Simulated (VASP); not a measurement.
Crystal: EuO.

```
Eu O
1.0
     0.00000    2.57195    2.57195
     2.57195    0.00000    2.57195
     2.57195    2.57195    0.00000
Eu O
1 1
Direct
  0.00000 0.00000 0.00000
  0.50000 0.50000 0.50000
```

```yaml
Program: VASP 6.6.1
Task: relaxation of cell and atoms
Functional: PBE
Potentials_or_basis: VASP PAW PBE potentials, release 64 (Eu, O)
Cutoff: 600 eV
k_mesh: 12 × 12 × 12
Occupations: methfessel-paxton, width 0.1 eV
Spin: collinear spin, ferromagnetic start
Starting_moments: "[7.0, 0.0] μB"
```

At the start: pressure -4.4 GPa; volume 17.01 Å³/atom.

Task: How do energy, volume and symmetry change on relaxing?

Result: Over 9 steps the energy falls by 12.6 meV/atom and the volume is 16.17 Å³/atom (-5.0 %); space group Fm-3m (No. 225, to 0.05 Å); moment 6.96 μB per cell.

The path:
```
step  energy change (eV)  largest force (eV/Å)  pressure (GPa)  volume (Å³)
   1              0.0000                0.0000           -4.42        34.03
   2             -0.0223                0.0000            1.76        31.77
   3             -0.0253                0.0000            0.11        32.30
   4             -0.0252                0.0000           -0.17        32.35
   5             -0.0252                0.0000           -0.24        32.34
   6             -0.0253                0.0000           -0.28        32.33
   7             -0.0253                0.0000           -0.16        32.33
   8             -0.0253                0.0000           -0.10        32.33
   9             -0.0253                0.0000           -0.08        32.33
```

Final structure:
```yaml
crystal:
  lattice:
    - [0.00000, 2.52858, 2.52858]
    - [2.52858, 0.00000, 2.52858]
    - [2.52858, 2.52858, 0.00000]
  atoms:
    - { symbol: Eu, position: [0.00000, 0.00000, 0.00000] }
    - { symbol: O, position: [0.50000, 0.50000, 0.50000] }
```

Caveat: a cell with one magnetic atom can't hold antiferromagnetic order, which such compounds often take; without U or exact exchange the f levels are misplaced, which can close gaps and shift moments and volumes.

Cost: the PBE cell relaxation behind this (2 atoms in its input) needed 9.1 min of wall time on one MPI rank of Intel Xeon 6975P-C (Granite Rapids). Command: `mpirun -np 1 vasp_std > vasp.out`. The host was shared with other jobs, which can slow a run.
